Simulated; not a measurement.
## One run on FeNi (P4/mmm): total moment held at 0.81 μB

Computed with an electronic-structure code, DFT, LDA, all-electron PAW with datasets made for the crystal, scalar-relativistic.

Command: `dft run input.yaml --threads 1 --pin off --max-ram 3072MiB --backend cpu --events-out ev --progress --plain --runs-dir out`

```yaml
crystal:
  lattice:
    - [2.533, 0.0, 0.0]
    - [0.0, 2.533, 0.0]
    - [0.0, 0.0, 3.582]
  atoms:
    - { symbol: Fe, position: [0.0, 0.0, 0.0], spin: 0.643 }
    - { symbol: Ni, position: [0.5, 0.5, 0.5], spin: 0.167 }
magnetization:
  spin_polarized: true
  initial_magnetization: 0.81
  spin_locking: { lock_magnetization: hard }
kpoints:
  mp_grid: { grid: [15, 15, 11] }
scf:
  occupations: { method: fermi_dirac, width: 0.08 }
  lower_state_search: "off"
hamiltonian:
  xc: lda
  pseudopotentials: { kind: all_electron, datasets: crystal }
output:
  forces: true
  stress: true
  eigenvalues: false
```

The program prints:

```
settings of this run that can trade accuracy for cost: output.eigenvalues: false. Do not mix this run's numbers with those of runs without the same settings; the input reference describes each key
hamiltonian.pseudopotentials.datasets: crystal makes datasets for this crystal and solves the spheres of its atoms anew in each pass: cutoff 300.0 eV, the density's 1200.0 eV; for an error of 0.50 meV an atom under PBE, 1.0 meV for the cell; an energy difference from a run of another recipe may be off by several times the error for the cell, under r2SCAN by more, where some 0.1 meV an atom stays a …
Engine: dft
Pseudopotentials: kind: all_electron
Pseudopotential: Fe, paw, valence charge 16, recommended cutoff 300 eV (normal), crystal/all_electron/lda/scalar/gaussian/Fe, Koelling and Harmon's equation, gaussian nucleus
Pseudopotential: Ni, paw, valence charge 18, recommended cutoff 300 eV (normal), crystal/all_electron/lda/scalar/gaussian/Ni, Koelling and Harmon's equation, gaussian nucleus
Functional definition: SPW92
  exchange = slater_x
  correlation = pw_c
Crystal: 2 atoms, lattice volume = 22.982 Å³
Basis set: ecut = 300 eV, 263 PW (Γ)
Bands: 22, of which v1, the nominal top of the filled ones, is band 17 counted from 1 (16 counted from 0)
Symmetry: 16 space group operations
Space group: P4/mmm (ITA 123), of the structure as read, at distance tolerance 2.8e-5 Å
Magnetic group: BNS 123.339 (UNI 999), of the structure as read, at distance tolerance 2.8e-5 Å
k-points: 216 of 2475
Non-local potential: Fe, projectors of the file, l = 0: 2, l = 1: 2, l = 2: 2
Non-local potential: Ni, projectors of the file, l = 0: 3, l = 1: 3, l = 2: 2
PAW form: soft (Blöchl's): semilocal exchange-correlation on the pseudo side does not see the compensation charge
PAW one-centre angular grid: Fe, 590 points (default); XC on its mesh's 1909 points in the sphere
PAW one-centre angular grid: Ni, 590 points (default); XC on its mesh's 1905 points in the sphere
Initial density: superposition of atomic densities (chi_scale 0.1, normalization cell)
Starting moments: Σ|m| = 0.81 μB on 2 of 2 sites
Initial wavefunctions: pseudopotential atomic-orbital guess
Functional: x = slater, c = lda
iter 1 solved again at ethr=3.42e-2 eV; its pass at ethr=1.00e-1 eV (dr2=1.16e1 eV) is discarded
SCF iter   1: F=—  HF=-75892.973479 eV  |F-HF|=—  |Δ(HF+E_count)|=         —  Δρ=1.32e-1 (↑1.25e-1 ↓1.32e-1)  dr2=1.18e1  dr2_m=5.67e-3  M=0.810 μB ∫|m|=0.826 μB  β_m=0.30  ethr=3.42e-2  ⟨swp⟩=2.0  Hψ=46561  notcnv=0
preconditioner: auto → none  [metal: Δε(μ)=0.001 eV  Ē_g=6.965 eV  σ=0.080 eV  W_gap=0.00  n_scr=6 (ndim 8)  ℏωp=32.9 eV  f_vac=0.000  D(μ)=4.31/eV (n_scr^D=90)  sad-step TF]
SCF iter   2: F=—  HF=-75890.623799 eV  |F-HF|=—  |Δ(HF+E_count)|=    2.35e0  Δρ=6.46e-2 (↑4.61e-2 ↓6.46e-2)  dr2=3.01e0  dr2_m=2.35e-2  M=0.810 μB ∫|m|=0.840 μB  β_m=0.33  ethr=3.42e-2  ⟨swp⟩=3.0  Hψ=20774  notcnv=0
SCF iter   3: F=—  HF=-75895.334418 eV  |F-HF|=—  |Δ(HF+E_count)|=    4.71e0  Δρ=3.46e-1 (↑2.59e-1 ↓3.46e-1)  dr2=1.12e2  dr2_m=4.00e-1  M=0.810 μB ∫|m|=0.824 μB  β_m=0.20  ethr=8.86e-3  ⟨swp⟩=3.2  Hψ=24344  notcnv=0  recentre
SCF iter   4: F=—  HF=-75890.143011 eV  |F-HF|=—  |Δ(HF+E_count)|=    5.19e0  Δρ=4.69e-2 (↑2.74e-2 ↓4.69e-2)  dr2=1.50e0  dr2_m=2.26e-2  M=0.810 μB ∫|m|=0.850 μB  β_m=0.17  ethr=8.86e-3  ⟨swp⟩=3.2  Hψ=23535  notcnv=0
SCF iter   5: F=—  HF=-75889.778285 eV  |F-HF|=—  |Δ(HF+E_count)|=   3.65e-1  Δρ=1.93e-2 (↑4.87e-3 ↓1.93e-2)  dr2=1.58e-1  dr2_m=1.35e-2  M=0.810 μB ∫|m|=0.862 μB  β_m=0.62  ethr=4.42e-3  ⟨swp⟩=2.0  Hψ=18985  notcnv=0
SCF iter   6: F=—  HF=-75889.802287 eV  |F-HF|=—  |Δ(HF+E_count)|=   2.40e-2  Δρ=1.91e-2 (↑8.38e-3 ↓1.91e-2)  dr2=2.01e-1  dr2_m=8.28e-3  M=0.810 μB ∫|m|=0.884 μB  β_m=0.81  ethr=4.64e-4  ⟨swp⟩=2.0  Hψ=21742  notcnv=0  defer=6
iter 7 solved again at ethr=1.87e-5 eV; its pass at ethr=4.64e-4 eV (dr2=6.34e-3 eV) is discarded
SCF iter   7: F=—  HF=-75889.797959 eV  |F-HF|=—  |Δ(HF+E_count)|=   4.33e-3  Δρ=5.89e-3 (↑4.45e-3 ↓5.89e-3)  dr2=6.32e-3  dr2_m=3.91e-3  M=0.810 μB ∫|m|=0.897 μB  β_m=0.85  ethr=1.87e-5  ⟨swp⟩=2.0  Hψ=36479  notcnv=0
SCF iter   8: F=—  HF=-75889.803988 eV  |F-HF|=—  |Δ(HF+E_count)|=   6.03e-3  Δρ=1.22e-2 (↑1.22e-2 ↓6.87e-3)  dr2=1.03e-1  dr2_m=1.66e-3  M=0.810 μB ∫|m|=0.988 μB  β_m=0.51  ethr=1.86e-5  ⟨swp⟩=2.5  Hψ=19658  notcnv=0  recentre
SCF iter   9: F=—  HF=-75889.799279 eV  |F-HF|=—  |Δ(HF+E_count)|=   4.71e-3  Δρ=3.38e-3 (↑3.38e-3 ↓2.70e-3)  dr2=8.31e-4  dr2_m=1.63e-3  M=0.810 μB ∫|m|=0.963 μB  β_m=0.32  ethr=1.86e-5  ⟨swp⟩=3.0  Hψ=19163  notcnv=0
SCF iter  10: F=—  HF=-75889.803463 eV  |F-HF|=—  |Δ(HF+E_count)|=   4.18e-3  Δρ=1.38e-3 (↑8.25e-4 ↓1.38e-3)  dr2=5.61e-4  dr2_m=3.41e-5  M=0.810 μB ∫|m|=1.122 μB  β_m=0.89  ethr=2.44e-6  ⟨swp⟩=3.1  Hψ=22178  notcnv=0
SCF iter  11: F=—  HF=-75889.803070 eV  |F-HF|=—  |Δ(HF+E_count)|=   3.94e-4  Δρ=2.30e-3 (↑2.15e-3 ↓2.30e-3)  dr2=9.55e-4  dr2_m=7.02e-4  M=0.810 μB ∫|m|=1.238 μB  β_m=0.94  ethr=1.65e-6  ⟨swp⟩=3.1  Hψ=22304  notcnv=0
SCF iter  12: F=—  HF=-75889.803379 eV  |F-HF|=—  |Δ(HF+E_count)|=   3.10e-4  Δρ=7.63e-4 (↑6.83e-4 ↓7.63e-4)  dr2=3.02e-4  dr2_m=1.45e-5  M=0.810 μB ∫|m|=1.131 μB  β_m=0.71  ethr=1.65e-6  ⟨swp⟩=3.1  Hψ=22145  notcnv=0
SCF iter  13: F=—  HF=-75889.803311 eV  |F-HF|=—  |Δ(HF+E_count)|=   6.79e-5  Δρ=2.58e-4 (↑2.08e-4 ↓2.58e-4)  dr2=2.00e-5  dr2_m=4.98e-6  M=0.810 μB ∫|m|=1.134 μB  β_m=0.71  ethr=8.88e-7  ⟨swp⟩=2.0  Hψ=20390  notcnv=0  defer=1
SCF iter  14: F=—  HF=-75889.803326 eV  |F-HF|=—  |Δ(HF+E_count)|=   1.46e-5  Δρ=5.07e-4 (↑5.07e-4 ↓3.77e-4)  dr2=2.29e-4  dr2_m=1.34e-6  M=0.810 μB ∫|m|=1.143 μB  β_m=0.71  ethr=5.88e-8  ⟨swp⟩=3.1  Hψ=22411  notcnv=0
SCF iter  15: F=—  HF=-75889.803315 eV  |F-HF|=—  |Δ(HF+E_count)|=   1.10e-5  Δρ=9.31e-5 (↑6.34e-5 ↓9.31e-5)  dr2=4.67e-6  dr2_m=2.00e-7  M=0.810 μB ∫|m|=1.144 μB  β_m=0.72  ethr=5.88e-8  ⟨swp⟩=3.0  Hψ=20791  notcnv=0
SCF iter  16: F=—  HF=-75889.803318 eV  |F-HF|=—  |Δ(HF+E_count)|=   3.15e-6  Δρ=2.46e-4 (↑2.46e-4 ↓2.19e-4)  dr2=6.09e-5  dr2_m=6.45e-8  M=0.810 μB ∫|m|=1.144 μB  β_m=0.53  ethr=1.37e-8  ⟨swp⟩=3.0  Hψ=23164  notcnv=0  recentre
SCF iter  17: F=—  HF=-75889.803314 eV  |F-HF|=—  |Δ(HF+E_count)|=   3.85e-6  Δρ=6.65e-5 (↑6.65e-5 ↓4.53e-5)  dr2=3.68e-6  dr2_m=4.64e-8  M=0.810 μB ∫|m|=1.144 μB  β_m=0.48  ethr=1.37e-8  ⟨swp⟩=3.0  Hψ=21158  notcnv=0
iter 18 did not close the SCF: its close was put off for a magnetic moment that had not settled (scf_convergence_deferred on its scf_iter line)
SCF iter  18: F=-75889.803314 eV  HF=-75889.803314 eV  |F-HF|=3.43e-9  |Δ(HF+E_count)|=   1.30e-7  Δρ=4.66e-6 (↑4.66e-6 ↓3.45e-6)  dr2=6.81e-10  dr2_m=3.08e-9  M=0.810 μB ∫|m|=1.143 μB  β_m=0.74  ethr=1.08e-8  ⟨swp⟩=2.0  Hψ=17497  notcnv=0
SCF iter  19: F=-75889.803314 eV  HF=-75889.803314 eV  |F-HF|=3.34e-8  |Δ(HF+E_count)|=   1.05e-8  Δρ=5.52e-6 (↑5.52e-6 ↓4.80e-6)  dr2=2.80e-8  dr2_m=4.86e-10  M=0.810 μB ∫|m|=1.143 μB  ethr=2.00e-12  ⟨swp⟩=3.6  Hψ=25286  notcnv=0
SCF 1 converged in 19 iterations: F = -75889.803315 eV  dr2 = 2.80e-8
  Residual-converged pass: ⟨swp⟩=1.3  Hψ=9662  notcnv=0  max |occ|·‖R‖ = 5.2e-6 eV (tolerance 5.3e-6 eV)  dr2=2.80e-8  dr2_m=4.85e-10  dr2_onsite=2.61e-8  max |Δocc| = 6.9e-11
  greatest PAW one-centre occupation: 1.007 electrons in one spin orbital (limit 2), on the Fe atom at site 0 (counted from 0), in its partial waves of l = 1
SCF converged after 19 iterations
Stability checked in part: among states of this total moment the steps that led to this state did not find it unstable. No probe was made; neither looks for a lower state of another moment (fixed_total_moment; see scf.lower_state_search)
Magnetization: 0.8100 μB (17.4050 up, 16.5950 down)
Absolute magnetization: 1.1434 μB (∫|ρ↑−ρ↓|)
Spin contamination: 0.0642 ħ² per cell (⟨S²⟩ above its minimum at these occupations)
Per-site moments (μB) at R_I (Å): [(0.9652993134196245, 1.0448329015251077), (-0.1424592826688124, 1.0448329015251077)]
Free energy (F): -75889.803315 eV
Harris-Foulkes:  -75889.803315 eV  (|F-HF|=3.34e-8)
Internal energy: -75889.698122 eV  (E = F + TS)
E sigma→0 (E₀):  -75889.750718 eV
Entropy (-TS):   -0.105194 eV (-52.597 meV/atom)
Past the cutoff: the bands carry plane waves up to 1.75 times it, of which those up to 1.5 times it add -0.000801 eV an atom, each by itself; the spheres take 0.000372 eV an atom off the energy for waves past 1.75 times it
By the cutoff:   a pressure is off by up to 0.010 GPa (1.2 times the spheres' own share and the shells' term, over an atom's volume, and 0.004 GPa: a bound that held against runs at twice the plane waves)
Past the cutoffs: a stress includes -0.0003 GPa for waves and charges beyond them, in addition to the slope of what the spheres take
In the spheres:  the bands' charges fall short by 1.6e-6 e at most (sound up to 1e-3)
Fermi energy:    17.349190 (↑ 17.217437, ↓ 17.480942) eV
--- Per-component energies (eV) ---
  E_band       = -522.820794
  E_kinetic    = 235.563285
  E_local      = -2969.146173  (includes V_loc(G=0)·N_el)
  E_nonlocal   = -1454.627089
  E_hartree    = 1602.679994
  E_xc         = -78.912742
  E_vxc        = -103.021042  (∫ρ·V_xc dr)
  E_paw        = -78154.512330  (= ΣΔE_a)
  E_vpaw       = -9701.673749  (= ΣTr[D̂ρ^β])
  E_ewald      = -5335.466184
  E_smearing   = -0.105194  (= −TS)
  E_closure    = 10264.723117  (closes the sum)
  Σ components = -75889.803315   (vs F -75889.803315, Δ=0.00e0)
  The terms above E_closure are by the made datasets' own strengths, without shells solved beside the bands.
--- Forces (eV/Å), atoms counted from 1 ---
  atom   1  Fe    -0.00000000     0.00000000     0.00000000
  atom   2  Ni    -0.00000000     0.00000000     0.00000000
  max |Σ_I F_I| component: 2.83e-28 eV/Å
--- Stress (GPa, compression-positive) ---
      -32.148768      -0.000000       0.000000
       -0.000000     -32.148768      -0.000000
        0.000000      -0.000000     -26.709877
  P = ⅓ Tr σ = -30.3358 GPa (-303.358 kbar)
settings of this run that can trade accuracy for cost: output.eigenvalues: false. Do not mix this run's numbers with those of runs without the same settings; the input reference describes each key
```

Site moments (μB): Fe1 0.97, Ni2 -0.14. Cell moment 0.81 μB.

The magnetic group in the log treats spin as a scalar label, without spin–orbit coupling.

This cell lies far from its zero-pressure volume, so the numbers describe the cell as given rather than the relaxed compound. The runs typed with the search for lower states off end where their start leads. These are results for the start and cell typed. The real compound can order otherwise, in a larger cell, or not at all, since semilocal functionals at zero temperature often overstate magnetism.

It took 73 s on 1 thread of Arm Neoverse V1 (shared host), peak memory 0.98 GiB.
